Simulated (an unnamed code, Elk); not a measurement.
**Do two all-electron codes agree on InHg?**

```xyz
2
Lattice="1.8258 1.0541 4.4426 -1.8258 1.0541 4.4426 0.0000 -2.1082 4.4426" Properties=species:S:1:pos:R:3 pbc="T T T"
In    0.0000    0.0000    6.6639
Hg    0.0000    0.0000    0.0000
```

Atom numbers follow the list: In1, Hg2.

The cell is the one relaxed in the Materials Project (mp-20132), not relaxed further here; entries there can be hypothetical.

No spin–orbit coupling, which matters for the heavy atoms here.

Methods: DFT, PBE, all-electron LAPW, scalar-relativistic (unnamed code); DFT, PBE, all-electron APW+lo, Dirac cores, scalar-relativistic bands (Elk 11.2.3 with local patches).

For LAPW: a Γ-centred 12×12×12 k mesh, Fermi–Dirac smearing of 0.05 eV, basis error target 1 meV/atom, no spin polarisation. Elk uses a Γ-centred 11×11×11 k mesh, Fermi–Dirac smearing of 0.0544 eV, R·Kmax = 8 on the mean sphere radius, lmax = 10.

Levels are in eV from the Fermi level of each run, named by the unnamed code's filling and matched by band index.

```
                                           quantity  unnamed    Elk  difference
  third level below zero at Γ (0.000, 0.000, 0.000)  -6.911  -6.883      +0.028
    highest filled level at Γ (0.000, 0.000, 0.000)  -0.887  -0.871      +0.016
      lowest empty level at Γ (0.000, 0.000, 0.000)   0.342   0.356      +0.014
       third empty level at Γ (0.000, 0.000, 0.000)   6.136   6.177      +0.041
 third level below zero at H2 (0.796, 0.204, 0.500)  -2.837  -2.821      +0.016
   highest filled level at H2 (0.796, 0.204, 0.500)  -1.035  -1.015      +0.020
     lowest empty level at H2 (0.796, 0.204, 0.500)   3.689   3.707      +0.018
third level below zero at H0 (0.500, -0.204, 0.204)  -2.837  -2.821      +0.016
  highest filled level at H0 (0.500, -0.204, 0.204)  -1.035  -1.015      +0.020
    lowest empty level at H0 (0.500, -0.204, 0.204)   3.689   3.707      +0.018
```

Problem. How closely do the listed levels (all under 8 eV) agree, and where least?

Solution. On average within 21 meV; the largest difference is 41 meV, for the third empty level at Γ (0.000, 0.000, 0.000). Mesh, smearing or basis can differ between the runs, so the differences give a measure of numerical error and don't rank the programs.

Wall-clock with 2 atoms in the input: unnamed code, 63 s, on one thread (processor not recorded). The unnamed code was a development build.
